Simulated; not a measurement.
ZrCu (Pm-3m); total moment held at 2.8 μB.

```yaml
crystal:
  lattice:
    - [3.25266, 0.00000, 0.00000]
    - [0.00000, 3.25266, 0.00000]
    - [0.00000, 0.00000, 3.25266]
  atoms:
    - { symbol: Zr, position: [0.50000, 0.50000, 0.50000] }
    - { symbol: Cu, position: [0.00000, 0.00000, 0.00000] }
```

The source of the geometry is a structure from the Materials Project; atoms and cell stay fixed.

Settings: PBE, 10×10×10 k mesh, Fermi–Dirac smearing of 0.05 eV. AE-PAW is all-electron PAW on datasets made for the crystal. Site moments are integrated in spheres about the atoms. Start moments (μB): Zr1 1.4, Cu2 1.4.

Iteration by iteration:

| iteration | Harris–Foulkes energy less the last (meV) | density residual (eV) | M (μB) | ∫|m| (μB) |
| --- | --- | --- | --- | --- |
| 1 | -3345.297 | 3.8e+01 | 2.8000 | 2.8000 |
| 2 | -2306.464 | 2.8e+00 | 2.8000 | 2.8000 |
| 3 | -225.517 | 7.7e-01 | 2.8000 | 2.8000 |
| 4 | 25.389 | 3.1e-01 | 2.8000 | 2.8000 |
| 5 | -25.936 | 2.2e-01 | 2.8000 | 2.8000 |
| 6 | -0.272 | 4.3e-02 | 2.8000 | 2.8000 |
| 7 | 0.880 | 1.0e-02 | 2.8000 | 2.8000 |
| 8 | -0.103 | 1.2e-03 | 2.8000 | 2.8000 |
| 9 | -0.181 | 8.3e-04 | 2.8000 | 2.8000 |
| 10 | -0.009 | 7.1e-05 | 2.8000 | 2.8000 |
| 11 | 0.000 | 1.1e-06 | 2.8000 | 2.8000 |
| 12 | 0.000 | 4.3e-07 | 2.8000 | 2.8000 |
| 13 | 0.000 | 7.4e-09 | 2.8000 | 2.8000 |

Site moments (μB): Zr1 1.21, Cu2 0.49. Cell moment 2.80 μB.

The runs typed with the search for lower states off end where their start leads. These are results for the start and cell typed. The real compound can order otherwise, in a larger cell, or not at all, since semilocal functionals at zero temperature often overstate magnetism.

The run behind this (2 atoms in its input) took 17 s (wall time) on one thread of Intel Xeon Platinum 8375C (Ice Lake), with a peak memory of 0.54 GiB. Command: `dft run input.yaml --threads 1 --pin off --max-ram 3072MiB --backend cpu --events-out ev --progress --plain --runs-dir out`. The host was shared with other jobs. The program was a development build.
